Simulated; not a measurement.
Input and command of a calculation (plane waves; scalar-relativistic PAW potentials unless the input names others):

```yaml
crystal:
  lattice:
    - [3.8815504846, 0.0, 0.0]
    - [-1.9407752423, 3.3615213257, 0.0]
    - [0.0, 0.0, 6.3955287912]
  atoms:
    - { symbol: Ga, position: [0.6666666667, 0.3333333333, 0.5004389781] }
    - { symbol: Ga, position: [0.3333333333, 0.6666666667, 0.0004389781] }
    - { symbol: P, position: [0.6666666667, 0.3333333333, 0.8745620219] }
    - { symbol: P, position: [0.3333333333, 0.6666666667, 0.3745620219] }
basis:
  ecutwfc: 420
kpoints:
  mp_grid: { grid: [9, 9, 4] }
hamiltonian:
  xc: pbe
scf:
  occupations: { method: gaussian, width: 0.02 }
  eigensolver: { kind: davidson }
output:
  forces: true
  eigenvalues: true
  stress: true
magnetization:
  spin_polarized: true
```

```bash
dft run input.yaml --threads 1 --pin off --max-ram 2560MiB --backend cpu --events-out ev --progress --plain --runs-dir out
```

Abridged log:
```
Basis set: ecut = 420 eV, 1665 PW (Γ), exchange–correlation on 54×54×90 points (8 copies of the dense FFT grid, shifted against one another)
Bands: 22, of which v1, the nominal top of the filled ones, is band 18 counted from 1 (17 counted from 0)
Symmetry: 12 space group operations
k-points: 36 of 324 (time reversal used)
SCF iter   1: F=—  HF=-9079.375085 eV  |F-HF|=—  |Δ(HF+E_count)|=         —  Δρ=2.05e-2 (↑2.05e-2 ↓2.05e-2) dr2=1.32e0  dr2_m=0.00e0  M=0.000 μB ∫|m|=0.000 μB  β_m=0.30  ethr=3.57e-3  ⟨swp⟩=4.7  Hψ=4217  notcnv=0
spin=Collinear: Resta preconditioning applied to the charge; magnetization (m = ρ↑ − ρ↓) channel mixes plain (no charge-response kernel on spin).
SCF iter   2: F=—  HF=-9078.553157 eV  |F-HF|=—  |Δ(HF+E_count)|=   8.22e-1  Δρ=1.49e-2 (↑1.49e-2 ↓1.34e-2) dr2=5.20e-1  dr2_m=1.17e-2  M=0.522 μB ∫|m|=0.523 μB  ethr=3.57e-3  ⟨swp⟩=2.0  Hψ=1584  notcnv=0
Mixer restart at iter 2: flushing history
SCF iter   3: F=—  HF=-9079.187690 eV  |F-HF|=—  |Δ(HF+E_count)|=         —  Δρ=1.65e-2 (↑1.49e-2 ↓1.65e-2) dr2=6.92e-1  dr2_m=1.14e-2  M=0.000 μB ∫|m|=0.021 μB  β_m=0.30  ethr=1.44e-3  ⟨swp⟩=2.1  Hψ=3178  notcnv=0  defer=6
Mixer restart at iter 3: flushing history
SCF iter   4: F=—  HF=-9079.132228 eV  |F-HF|=—  |Δ(HF+E_count)|=         —  Δρ=1.12e-2 (↑1.12e-2 ↓1.12e-2) dr2=3.66e-1  dr2_m=0.00e0  M=0.000 μB ∫|m|=0.000 μB  β_m=0.30  ethr=1.44e-3  ⟨swp⟩=2.2  Hψ=1591  notcnv=0  defer=2
SCF iter   5: F=—  HF=-9079.101667 eV  |F-HF|=—  |Δ(HF+E_count)|=   3.06e-2  Δρ=8.32e-3 (↑8.32e-3 ↓8.32e-3) dr2=2.05e-1  dr2_m=0.00e0  M=0.000 μB ∫|m|=0.000 μB  β_m=0.65  ethr=1.02e-3  ⟨swp⟩=2.3  Hψ=1596  notcnv=0  defer=6
SCF iter   6: F=—  HF=-9079.079414 eV  |F-HF|=—  |Δ(HF+E_count)|=   2.23e-2  Δρ=1.11e-3 (↑1.11e-3 ↓1.11e-3) dr2=6.00e-3  dr2_m=0.00e0  M=0.000 μB ∫|m|=0.000 μB  β_m=0.69  ethr=1.45e-5  ⟨swp⟩=5.1  Hψ=4307  notcnv=0  defer=14
SCF iter   7: F=—  HF=-9079.080541 eV  |F-HF|=—  |Δ(HF+E_count)|=   1.13e-3  Δρ=7.39e-4 (↑7.39e-4 ↓7.39e-4) dr2=1.39e-3  dr2_m=0.00e0  M=0.000 μB ∫|m|=0.000 μB  β_m=0.62  ethr=1.45e-5  ⟨swp⟩=4.1  Hψ=2707  notcnv=0  defer=4
SCF iter   8: F=—  HF=-9079.080897 eV  |F-HF|=—  |Δ(HF+E_count)|=   3.57e-4  Δρ=3.06e-4 (↑3.06e-4 ↓3.06e-4) dr2=3.34e-4  dr2_m=0.00e0  M=0.000 μB ∫|m|=0.000 μB  β_m=0.81  ethr=3.87e-6  ⟨swp⟩=3.1  Hψ=2001  notcnv=0  defer=2
SCF iter   9: F=—  HF=-9079.081542 eV  |F-HF|=—  |Δ(HF+E_count)|=   6.44e-4  Δρ=5.52e-5 (↑5.52e-5 ↓5.52e-5) dr2=9.55e-6  dr2_m=0.00e0  M=0.000 μB ∫|m|=0.000 μB  β_m=0.91  ethr=9.29e-7  ⟨swp⟩=3.2  Hψ=1868  notcnv=0  defer=4
SCF iter  10: F=—  HF=-9079.081555 eV  |F-HF|=—  |Δ(HF+E_count)|=   1.34e-5  Δρ=1.27e-5 (↑1.27e-5 ↓1.27e-5) dr2=4.27e-7  dr2_m=0.00e0  M=0.000 μB ∫|m|=0.000 μB  β_m=0.95  ethr=2.65e-8  ⟨swp⟩=4.1  Hψ=2489  notcnv=0  defer=2
SCF iter  11: F=-9079.081556 eV  HF=-9079.081556 eV  |F-HF|=8.34e-8  |Δ(HF+E_count)|=   1.40e-6  Δρ=2.93e-6 (↑2.93e-6 ↓2.93e-6) dr2=4.00e-8  dr2_m=0.00e0  M=0.000 μB ∫|m|=0.000 μB  ethr=1.19e-9  ⟨swp⟩=3.1  Hψ=1728  notcnv=0  defer=1
SCF 1 converged in 11 iterations: F = -9079.081556 eV  dr2 = 4.00e-8
  Residual-converged pass: ⟨swp⟩=3.5  Hψ=1993  notcnv=0  max |occ|·‖R‖ = 6.6e-6 eV (tolerance 6.7e-6 eV) dr2=3.98e-8  dr2_m=0.00e0  dr2_onsite=1.33e-8  max |Δocc| = 0.0e0
the search or the solves at the SCF's close seem to have found levels that the self-consistency loop had missed (the run counts 2). By its estimate they hold under 1e-12 electrons; where the run keeps them, the occupations were computed again with them
SCF converged after 11 iterations
Magnetization: 0.0000 μB (18.0000 up, 18.0000 down)
Absolute magnetization: 0.0000 μB (∫|ρ↑−ρ↓|)
Spin contamination: 0.0000 ħ² per cell (⟨S²⟩ above its minimum at these occupations)
Per-site moments (μB) at R_I (Å): [(0.0, 0.98225680), (0.0, 0.98225680), (0.0, 0.98225680), (0.0, 0.98225680)]
Free energy (F): -9079.081556 eV
Harris-Foulkes:  -9079.081556 eV  (|F-HF|=8.34e-8)
Internal energy: -9079.081556 eV  (E = F + TS)
E sigma→0 (E₀):  -9079.081556 eV
Fermi energy:    7.443983 eV
--- Forces (eV/Å), atoms counted from 1 ---
  atom   1  Ga     0.00000000     0.00000000     0.00285515
  atom   2  Ga     0.00000000     0.00000000     0.00285515
  atom   3  P      0.00000000     0.00000000    -0.00285248
  atom   4  P      0.00000000     0.00000000    -0.00285248
--- Stress (GPa, compression-positive) ---
        0.011533       0.000000       0.000000
        0.000000       0.011533       0.000000
        0.000000       0.000000      -0.023470
  P = ⅓ Tr σ = -0.0001 GPa (-0.001 kbar)
```

Apart from outputs, empty bands and the relaxation, which only the reference makes, the input differs from a reference run on usual settings in magnetization: not typed → {"spin_polarized": true}; scf.eigensolver.kind: not typed → "davidson". The reference, at the same geometry, ended its own course with pressure 0.00 GPa, largest force 0.003 eV/Å, gap on the mesh 1.29 eV. This run converged in 11 SCF iterations with an energy at zero smearing within 0.01 meV/atom of the reference's, pressure 0.00 GPa, largest force 0.003 eV/Å, gap on the mesh 1.29 eV.

Time: 14 s on 1 thread of Arm Neoverse V2, on a shared host, peak memory 0.33 GiB.